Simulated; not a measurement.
Input and command of a calculation (plane waves; scalar-relativistic PAW potentials unless the input names others):

```yaml
crystal:
  lattice:
    - [2.6860874264, 0.0, 0.0]
    - [0.0, 2.6860874264, 0.0]
    - [0.0, 0.0, 3.7785514089]
  atoms:
    - { symbol: Pt, position: [0.5, 0.5, 0.5] }
    - { symbol: Au, position: [0.0, 0.0, 0.0] }
basis:
  ecutwfc: 420
kpoints:
  mp_grid: { grid: [16, 16, 12] }
hamiltonian:
  xc: pbe
scf:
  occupations: { method: gaussian, width: 0.1 }
  algorithm: density_mixing
output:
  forces: true
  eigenvalues: true
  stress: true
```

```bash
dft run input.yaml --threads 1 --pin off --max-ram 1331MiB --backend cpu --events-out ev --progress --plain --runs-dir out
```

Abridged log:
```
Basis set: ecut = 420 eV, 529 PW (Γ), exchange–correlation on 36×36×54 points (8 copies of the dense FFT grid, shifted against one another)
Bands: 23, of which v1, the nominal top of the filled ones, is band 19 counted from 1 (18 counted from 0)
Symmetry: 16 space group operations
k-points: 315 of 3072
SCF iter   1: F=—  HF=-25671.132770 eV  |F-HF|=—  |Δ(HF+E_count)|=         —  Δρ=6.85e-3  dr2=5.56e-3  ethr=1.77e-3  ⟨swp⟩=5.0  Hψ=27910  notcnv=0
SCF iter   2: F=—  HF=-25671.133187 eV  |F-HF|=—  |Δ(HF+E_count)|=   4.17e-4  Δρ=3.37e-3  dr2=9.60e-4  ethr=1.50e-5  ⟨swp⟩=2.2  Hψ=12327  notcnv=0
SCF iter   3: F=—  HF=-25671.133109 eV  |F-HF|=—  |Δ(HF+E_count)|=   7.85e-5  Δρ=7.08e-4  dr2=5.93e-5  ethr=2.59e-6  ⟨swp⟩=2.3  Hψ=11540  notcnv=0
SCF iter   4: F=—  HF=-25671.133065 eV  |F-HF|=—  |Δ(HF+E_count)|=   4.38e-5  Δρ=1.49e-4  dr2=5.55e-6  ethr=1.60e-7  ⟨swp⟩=2.5  Hψ=12105  notcnv=0
SCF iter   5: F=—  HF=-25671.133064 eV  |F-HF|=—  |Δ(HF+E_count)|=   6.63e-7  Δρ=3.02e-5  dr2=3.42e-7  ethr=1.50e-8  ⟨swp⟩=2.3  Hψ=9771  notcnv=0
SCF iter   6: F=-25671.133064 eV  HF=-25671.133064 eV  |F-HF|=5.96e-9  |Δ(HF+E_count)|=   6.85e-8  Δρ=6.49e-6  dr2=1.24e-8  ethr=2.70e-10  ⟨swp⟩=5.4  Hψ=27206  notcnv=0
SCF 1 converged in 6 iterations: F = -25671.133064 eV  dr2 = 1.24e-8
SCF converged after 6 iterations
Free energy (F): -25671.133064 eV
Harris-Foulkes:  -25671.133064 eV  (|F-HF|=5.96e-9)
Internal energy: -25671.125814 eV  (E = F + TS)
E sigma→0 (E₀):  -25671.129439 eV
Entropy (-TS):   -0.007250 eV (-3.625 meV/atom)
Fermi energy:    26.833580 eV
--- Forces (eV/Å), atoms counted from 1 ---
  atom   1  Pt     0.00000000     0.00000000     0.00000000
  atom   2  Au     0.00000000     0.00000000     0.00000000
--- Stress (GPa, compression-positive) ---
       67.079401       0.000000       0.000000
        0.000000      67.079401       0.000000
        0.000000       0.000000      69.815923
  P = ⅓ Tr σ = 67.9916 GPa (679.916 kbar)
```

Apart from outputs and empty bands, the input differs from a reference run on usual settings in scf.algorithm: not typed → "density_mixing". The reference, at the same geometry (not necessarily relaxed), gave pressure 67.99 GPa, largest force 0.000 eV/Å, no gap on the mesh. This run converged in 6 SCF iterations (reference: 6) with an energy at zero smearing within 0.01 meV/atom of the reference's, pressure 67.99 GPa, largest force 0.000 eV/Å, no gap on the mesh.

Of two timed runs behind this (inputs of 2 atoms), the shorter took 20 s of wall time and the longer 25 s, on one thread (processor not recorded). For example: PBE single point, 25 s. The program was a development build.
